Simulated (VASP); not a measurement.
**Cd2SnO4: electric field gradients with r2SCAN**

The system is Cd2SnO4.

```
CELL_PARAMETERS angstrom
0.00000 4.66591 4.66591
4.66591 0.00000 4.66591
4.66591 4.66591 0.00000
ATOMIC_POSITIONS crystal
Cd 0.62500 0.12500 0.12500
Cd 0.12500 0.62500 0.12500
Cd 0.12500 0.12500 0.62500
Cd 0.12500 0.12500 0.12500
Sn 0.50000 0.50000 0.50000
Sn 0.75000 0.75000 0.75000
O 0.87254 0.37582 0.37582
O 0.37582 0.87254 0.37582
O 0.37582 0.37582 0.87254
O 0.37582 0.37582 0.37582
O 0.37746 0.87418 0.87418
O 0.87418 0.37746 0.87418
O 0.87418 0.87418 0.37746
O 0.87418 0.87418 0.87418
```

The cell comes from a database or a generator and needn't be the stable form of this composition.

```yaml
Program: VASP 6.6.1
Task: electric field gradients
Functional: r2SCAN
Potentials_or_basis: VASP PAW PBE potentials, release 64 (Cd, Sn_d, O)
Cutoff: 520 eV
k_mesh: 5 × 5 × 5
Occupations: fermi-dirac, width 0.02 eV
Spin: no spin polarisation
Dipole_correction: no
Further_INCAR_settings: ALGO = Normal; EDIFF = 1e-08; NBANDS = 75
```

```yaml
Pressure: -5.0 GPa
Largest_force: 0.177 eV/Å
Band_gap_on_the_k_mesh: 0.62 eV, direct
```

Forces on the atoms (eV/Å):
```
Cd   0.000  0.000  0.000
Cd   0.000  0.000  0.000
Cd   0.000  0.000  0.000
Cd   0.000  0.000  0.000
Sn   0.000  0.000  0.000
Sn   0.000  0.000  0.000
O    0.102 -0.102 -0.102
O   -0.102  0.102 -0.102
O   -0.102 -0.102  0.102
O    0.102  0.102  0.102
O   -0.102  0.102  0.102
O    0.102 -0.102  0.102
O    0.102  0.102 -0.102
O   -0.102 -0.102 -0.102
```

Levels at points of the mesh, in eV from the valence-band top:
| k point | band 60 | band 61 | band 62 | band 63 | band 64 | band 65 |
| --- | --- | --- | --- | --- | --- | --- |
| (0.00, 0.00, 0.00) | -0.02 | 0.00 | 0.00 | 0.62 | 3.08 | 5.40 |

Electric field gradients, principal values (V/Å²):
```csv
atom,Vxx,Vyy,Vzz
1 Cd,-14.844,-14.848,29.691
2 Cd,-14.844,-14.848,29.691
3 Cd,-14.844,-14.848,29.691
4 Cd,-14.843,-14.843,29.685
5 Sn,-0.003,-0.003,0.006
6 Sn,-0.003,-0.003,0.006
7 O,-51.626,-51.633,103.260
8 O,-51.626,-51.633,103.260
9 O,-51.626,-51.633,103.260
10 O,-51.633,-51.633,103.266
11 O,-51.626,-51.633,103.260
12 O,-51.626,-51.633,103.260
13 O,-51.626,-51.633,103.260
14 O,-51.633,-51.633,103.266
```

Wall time 32 min on 1 thread of Intel(R) Xeon(R) Platinum 8375C CPU @ 2.90GHz (Ice Lake), with other jobs on the host, peak memory 0.45 GiB.

Caveat: the PAW data sets were made with another functional, which shifts forces and pressure a little; spin-orbit coupling is left out, which moves the levels of the heavy elements. r2SCAN opens gaps a little over a GGA but as a rule still falls short of measured ones.
